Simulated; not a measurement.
# Ideal shear of a crystal plane in AlGa3N4

Level of theory: DFT r2SCAN, scalar-relativistic, plane waves, PAW. Settings: plane waves to 500 eV, k-mesh 7×4×3 (Γ-centred), Gaussian smearing 0.05 eV. No spin polarisation. Energies are free energies at this smearing, counted from the undisturbed cell; pressure is positive in compression.

The undisturbed cell (relaxed at this level; it needn't be the usual structure):

```
Al Ga N
1.0
     0.00000   -3.16341    0.00000
     0.00369    0.00000   -5.47699
    10.27784    0.00000    0.00003
Al Ga N
2 6 8
Direct
  0.50000 0.33270 0.84564
  0.50000 0.33270 0.34564
  0.50000 0.66494 0.09494
  0.50000 0.66494 0.59494
  0.00000 0.16854 0.09498
  0.00000 0.16854 0.59498
  0.00000 0.83381 0.34528
  0.00000 0.83381 0.84528
  0.50000 0.65940 0.90506
  0.50000 0.65940 0.40506
  0.00000 0.17407 0.90402
  0.00000 0.17407 0.40402
  0.00000 0.83381 0.15547
  0.00000 0.83381 0.65547
  0.50000 0.33273 0.16123
  0.50000 0.33273 0.66123
```

The cut lies on the cell's a–b face, a (1 0 0) plane (indices in the standard cell, whose axes needn't be the Cartesian ones shown) of area 17.33 Å², between layers 1.95 Å apart. Vector c is tilted by f times 1·a + 0·b (length 3.163 Å) with the atoms' Cartesian places fixed: one unrelaxed fault a cell. The traction is dγ/du, the slope of γ against the slip u in Å. Some rows repeat others by symmetry and weren't run.

```
     f  γ (mJ/m²) traction (GPa)
0.0000          0             0.0
0.1000        182            11.5
0.2000        722            22.2
0.3000       1523            26.9
0.4000       2290            19.3
0.5000       2616             0.0
0.6000       2290           -19.3
0.7000       1523           -26.9
0.8000        722           -22.2
0.9000        182           -11.5
```

Q: Read off the first barrier and the stress needed to climb it, and compare with Frenkel's sinusoid.

A: The first sampled maximum lies at f = 0.500, a slip of 1.58 Å, with γ ≈ 2616 mJ/m², which stands in for the unstable fault energy γ_us, and the steepest sampled slope before it is 26.9 GPa. A sinusoid γ = γ_us sin²(πu/λ) with its maximum there has λ = 3.16 Å and a largest slope πγ_us/λ = 26.0 GPa (1 mJ/m² per Å = 0.01 GPa). The stand-in is too high: the stress and forces give a traction of 5.6 GPa across the line at this point, so it is no saddle, and slip that bends off the line crosses lower.

Q: Is there a metastable fault on this line?

A: Apart from points where γ returns to about zero, no local minimum shows among the samples, so at this sampling the line offers no fault for a dislocation to split on; a fault can still lie off the line.

The cut is rigid; relaxing the faces lowers these energies and usually the stresses.

Cost: 6 runs of about 18 core-minutes in all, on Intel Xeon Processor @ 2.50GHz (Skylake/Cascade Lake) (shared hosts).